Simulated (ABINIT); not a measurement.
## Ta2C in ABINIT: the effect of potentials

Ta2C:

```
Ta C
1.0
     3.10590    0.00000    0.00000
    -1.55295    2.68979    0.00000
     0.00000    0.00000    4.94640
Ta C
2 1
Direct
  0.66667 0.33333 0.74799
  0.33333 0.66667 0.25201
  0.00000 0.00000 0.00000
```

Alike in all runs:

```yaml
Program: ABINIT 10.8.3 (patched build)
Task: single point
Functional: PBEsol
k_mesh: 8 × 8 × 5
Occupations: fermi-dirac, width 0.05 eV
Spin: no spin polarisation
```

| potentials | cutoff | pressure (GPa) | largest force (eV/Å) |
| --- | --- | --- | --- |
| PseudoDojo NC SR PBEsol v0.4.1 standard | 1116 eV | ? | ? |
| PseudoDojo NC SR PBEsol v0.4 stringent | 1796 eV | -3.4 | 0.07 |
| JTH PAW PBE v2.0 | 517 eV | -2.9 | 0.10 |

**Question.** What does the run with potentials PseudoDojo NC SR PBEsol v0.4.1 standard give?

**Answer.** Pressure -3.0 GPa; largest force 0.06 eV/Å.

Caveats: the PAW data sets were made with another functional, which shifts forces and pressure a little (some runs).

The runs don't all hold the same shells in valence.

Timing: 3 timed runs behind this (PBEsol single point; inputs of 3 atoms) took 70 s to 16 min of wall time each, on one thread of Intel Xeon Platinum 8259CL (Skylake/Cascade Lake). Launch command: `abinit run.abi > log 2>&1`. The hosts were shared, so the times are rough.
